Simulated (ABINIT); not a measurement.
# LaC2 (I4/mmm) in ABINIT: settings compared

The runs below take LaC2 through single point, with PBE, LDA.

Program: ABINIT 10.8.3 (patched build). These are calculated values, not measurements. Logs are shortened: lines on timing, memory, paths and dates and some standing lists are left out, and cuts for length are marked. The log counts tension as positive stress, the text compression.

### Step 1. Starting point

The structure is tetragonal, space group I4/mmm (No. 139). The conventional cell has a = 3.934 Å, b = 3.934 Å, c = 6.572 Å, α = 90.00°, β = 90.00°, γ = 90.00°. Around La (site symmetry 4/mmm) lie 10 C at 2.65 to 2.85 Å. C (site symmetry 4mm) has 1 C at 1.27 Å as nearest neighbours.

### Step 2. Single point, PBE

File run.abi:

```
pp_dirpath "./"
pseudos "La.GGA_PBE-JTH.xml, C.GGA_PBE-JTH.xml"

acell 3*1.0 Angstrom
rprim
    -1.9670000000     1.9670000000     3.2860000000
     1.9670000000    -1.9670000000     3.2860000000
     1.9670000000     1.9670000000    -3.2860000000
ntypat 2
znucl 57 6
natom 3
typat 1 2 2
xred
     0.0000000000     0.0000000000     0.0000000000
     0.5970000000     0.5970000000     0.0000000000
     0.4030000000     0.4030000000     0.0000000000

ecut 25.0
pawecutdg 47.0
pawovlp -1

kptopt 1
ngkpt 8 8 8
nshiftk 1
shiftk 0.0 0.0 0.0

ixc 11

nband 17
occopt 3
tsmear 0.05 eV

nstep 100
tolvrs 1.0e-9

iomode 3
prtwf 0
prtden 0
prteig 0
prtebands 0
```

Potentials or basis: JTH PAW PBE v2.0.

Run with:

```
$ abinit run.abi > log 2>&1
```

run.abo:

```text
.Version 10.8.3 of ABINIT
 Symmetries : space group I4/m m m (#139); Bravais tI (body-center tetrag.)
================================================================================
 Values of the parameters that define the memory need of the present run
     intxc =       0    ionmov =       0      iscf =      17    lmnmax =      32
     lnmax =       8     mgfft =      40  mpssoang =       4    mqgrid =    3001
     natom =       3  nloc_mem =       2    nspden =       1   nspinor =       1
    nsppol =       1      nsym =      16    n1xccc =       1    ntypat =       2
    occopt =       3   xclevel =       2
       mpw =        2066          nfft =       64000          nkpt =          59
 PAW method is used; the additional fine FFT grid is defined by:
   mgfftf=        54    nfftf =    157464
================================================================================
================================================================================

--------------------------------------------------------------------------------
------------- Echo of variables that govern the present computation ------------
--------------------------------------------------------------------------------
 -outvars: echo values of preprocessed input variables --------
            acell      1.8897261259E+00  1.8897261259E+00  1.8897261259E+00 Bohr
              amu      1.38905500E+02  1.20110000E+01
             ecut      2.50000000E+01 Hartree
                       outvar_i_n : Printing only first  50 k-points.
              ixc          11
                       outvar_i_n : Printing only first  50 k-points.
         kptrlatt        8    0    0      0    8    0      0    0    8
          kptrlen      5.94734606E+01
            natom           3
            nband          17
            ngfft          40      40      40
          ngfftdg          54      54      54
             nkpt          59
            nstep         100
             nsym          16
           ntypat           2
                       prtocc : prtvol=0, do not print more k-points.
           occopt           3
        pawecutdg      4.70000000E+01 Hartree
          pawovlp     -1.0000000000E+00
         pawxcdev           0
           prtden           0
        prtebands           0
           prteig           0
            prtwf           0
            rprim     -1.9670000000E+00  1.9670000000E+00  3.2860000000E+00
                       1.9670000000E+00 -1.9670000000E+00  3.2860000000E+00
                       1.9670000000E+00  1.9670000000E+00 -3.2860000000E+00
          spgroup         139
           tolvrs      1.00000000E-09
           tsmear      1.83746611E-03 Hartree
            typat      1  2  2
           useylm           1
                       outvars : Printing only first  50 k-points.
           xangst      0.0000000000E+00  0.0000000000E+00  0.0000000000E+00
[... 149 lines left out ...]

 cartesian forces (hartree/bohr) at end:
    1      0.00000000000000     0.00000000000000    -0.00000000000000
    2     -0.00000000000000    -0.00000000000000     0.02534337954122
    3     -0.00000000000000    -0.00000000000000    -0.02534337954122
 frms,max,avg= 1.1946984E-02 2.5343380E-02   0.000E+00  0.000E+00  0.000E+00 h/b

 cartesian forces (eV/Angstrom) at end:
    1      0.00000000000000     0.00000000000000    -0.00000000000000
    2     -0.00000000000000    -0.00000000000000     1.30320897373073
    3     -0.00000000000000    -0.00000000000000    -1.30320897373073
 frms,max,avg= 6.1433860E-01 1.3032090E+00   0.000E+00  0.000E+00  0.000E+00 e/A
 length scales=  1.889726125908  1.889726125908  1.889726125908 bohr
              =  1.000000000000  1.000000000000  1.000000000000 angstroms
 Fermi (or HOMO) energy (hartree) =   0.17936   Average Vxc (hartree)=  -0.38615
 Eigenvalues (hartree) for nkpt=  59  k points:
 kpt#   1, nband= 17, wtk=  0.00195, kpt=  0.0000  0.0000  0.0000 (reduced coord)
  -1.01795   -0.41244   -0.41244   -0.40693   -0.37023   -0.00346    0.00109    0.05704
   0.05704    0.17671    0.17671    0.19877    0.24835    0.27075    0.27320    0.27320
   0.27584
      occupation numbers for kpt#   1
   2.00000    2.00000    2.00000    2.00000    2.00000    2.00000    2.00000    2.00000
   2.00000    1.61780    1.61780    0.00005    0.00000    0.00000    0.00000    0.00000
   0.00000
 prteigrs : prtvol=0 or 1, do not print more k-points.

--- !EnergyTerms
iteration_state     : {dtset: 1, }
comment             : Components of total free energy in Hartree
kinetic             :  1.63353972327728E+01
hartree             :  5.50022815292916E+00
xc                  : -1.47522401794657E+01
Ewald energy        : -3.90186026873333E+01
psp_core            :  4.00266703167266E+00
local_psp           : -1.86055363004502E+01
PAW spherical_terms :  3.02109923411281E+00
internal            : -4.35169875157618E+01
'-kT*entropy'       : -2.76699566482604E-04
total_energy        : -4.35172642153282E+01
total_energy_eV     : -1.18416508493170E+03
...

--- !EnergyTermsDC
iteration_state     : {dtset: 1, }
comment             : '"Double-counting" decomposition of free energy'
band_energy         : -4.95869555511428E+00
Ewald energy        : -3.90186026873333E+01
psp_core            :  4.00266703167266E+00
xc_dc               : -7.39481325736130E+00
PAW spherical_terms :  3.85245695532481E+00
internal            : -4.35169875128114E+01
'-kT*entropy'       : -2.76699566482604E-04
total_energy_dc     : -4.35172642123779E+01
total_energy_dc_eV  : -1.18416508485142E+03
...

--- !EnergyTermsWithPAWCore
iteration_state     : {dtset: 1, }
comment             : 'Components of total free energy, including PAW core contributions'
Total energy        : -8.56968786196794E+03
Total energy DC     : -8.56968786196499E+03
Total energy (eV)   : -2.33193086419505E+05
Total energy DC (eV): -2.33193086419424E+05
...

 Cartesian components of stress tensor (hartree/bohr^3)
  sigma(1 1)= -4.81554531E-05  sigma(3 2)=  0.00000000E+00
  sigma(2 2)= -4.81554531E-05  sigma(3 1)=  0.00000000E+00
  sigma(3 3)= -1.80511546E-04  sigma(2 1)=  0.00000000E+00

-Cartesian components of stress tensor (GPa)         [Pressure=  2.7148E+00 GPa]
- sigma(1 1)= -1.41678234E+00  sigma(3 2)=  0.00000000E+00
- sigma(2 2)= -1.41678234E+00  sigma(3 1)=  0.00000000E+00
- sigma(3 3)= -5.31083304E+00  sigma(2 1)=  0.00000000E+00

== END DATASET(S) ==============================================================
================================================================================

 -outvars: echo values of variables after computation  --------
            acell      1.8897261259E+00  1.8897261259E+00  1.8897261259E+00 Bohr
           etotal     -4.3517264212E+01
            fcart      1.2445024641E-18  1.2445024641E-18 -0.0000000000E+00
                      -4.5947920693E-19 -4.5947920693E-19  2.5343379541E-02
                      -7.8502325717E-19 -7.8502325717E-19 -2.5343379541E-02
            rprim     -1.9670000000E+00  1.9670000000E+00  3.2860000000E+00
                       1.9670000000E+00 -1.9670000000E+00  3.2860000000E+00
                       1.9670000000E+00  1.9670000000E+00 -3.2860000000E+00
           strten     -4.8155453062E-05 -4.8155453062E-05 -1.8051154595E-04
                       0.0000000000E+00  0.0000000000E+00  0.0000000000E+00
           xangst      0.0000000000E+00  0.0000000000E+00  0.0000000000E+00
                      -7.3066778663E-17  8.9950689174E-17  3.9234840000E+00
                      -2.1983027240E-17  3.3380373866E-17  2.6485160000E+00
             xred      0.0000000000E+00  0.0000000000E+00  0.0000000000E+00
                       5.9700000000E-01  5.9700000000E-01  4.2917921990E-18
                       4.0300000000E-01  4.0300000000E-01  2.8971394576E-18
 Calculation completed.
```

It took 1.9 min on 1 thread of Intel Xeon Platinum 8259CL at 2.50GHz (Skylake/Cascade Lake), shared host; peak memory 0.22 GiB.

Results:

```yaml
Free_energy: -1184.1651 eV
Pressure: 2.7 GPa
Largest_force: 1.303 eV/Å
Band_gap_on_the_k_mesh: none (metal or under the smearing width)
```

Forces in eV/Å, atoms in the order of the input:
```
La   0.000  0.000  0.000
C    0.000  0.000  1.303
C    0.000  0.000 -1.303
```

Caveat: the atomic spheres overlap; forces of over 1 eV/Å show positions far from the minimum, so gaps and moduli don't describe the material at rest.

### Step 3. Single point, LDA

File run.abi:

```
# Pseudopotentials
pp_dirpath "./"
pseudos "La.LDA_PW-JTH.xml, C.LDA_PW-JTH.xml"

# Structure
acell 8.1359181884 8.1359181884 8.1359181884
rprim
    -0.4568742213     0.4568742213     0.7632377688
     0.4568742213    -0.4568742213     0.7632377688
     0.4568742213     0.4568742213    -0.7632377688
ntypat 2
znucl 57 6
natom 3
typat 1 2 2
xred
     0.0000000000     0.0000000000     0.0000000000
     0.5970000000     0.5970000000     0.0000000000
     0.4030000000     0.4030000000     0.0000000000

# Plane-wave basis
ecut 25.0
pawecutdg 47.0
pawovlp -1

# k points
kptopt 1
ngkpt 6 6 6
nshiftk 1
shiftk 0.0 0.0 0.0

# Exchange and correlation
ixc 7

# Bands and occupations
nband 17
occopt 3
tsmear 0.05 eV

# SCF cycle
nstep 100
tolvrs 1.0e-9

# Output
iomode 3
prtwf 0
prtden 0
prteig 0
prtebands 0
enunit 2
```

Potentials or basis: JTH PAW LDA v2.0.

Run with:

```
$ abinit run.abi > log 2>&1
```

Run time: 57 s. Hardware: 1 thread of Intel Xeon Platinum 8259CL at 2.50GHz (Skylake/Cascade Lake), shared host; peak memory 0.16 GiB.

It converged, with:

| Item | Value |
| --- | --- |
| Free energy | -1189.6690 eV |
| Pressure | -3.5 GPa |
| Largest force | 0.789 eV/Å |
| Band gap on the k mesh | none (metal or under the smearing width) |

Forces on the atoms (eV/Å):
```
La   0.000  0.000  0.000
C    0.000  0.000  0.789
C    0.000  0.000 -0.789
```

Stress tensor (GPa, compression positive):
```
-4.28  0.00  0.00
 0.00 -4.28  0.00
 0.00  0.00 -1.87
```

Levels at points of the mesh, in eV from the Fermi level:
| k point | band 8 | band 9 | band 10 | band 11 | band 12 | band 13 |
| --- | --- | --- | --- | --- | --- | --- |
| (0.00, 0.00, 0.00) | -3.33 | -3.33 | -0.11 | -0.11 | 0.44 | 1.83 |
| (0.50, 0.00, 0.00) | -4.69 | -2.30 | 1.02 | 1.47 | 1.95 | 2.36 |
| (0.50, 0.50, 0.00) | -3.52 | -3.22 | -2.27 | 2.07 | 2.13 | 2.18 |
| (0.50, 0.50, 0.50) | -3.51 | -2.75 | -0.81 | 2.22 | 2.25 | 2.27 |

Caveat: the k mesh is coarse (spacing up to 0.38 Å⁻¹), so the values aren't converged; the atomic spheres overlap.
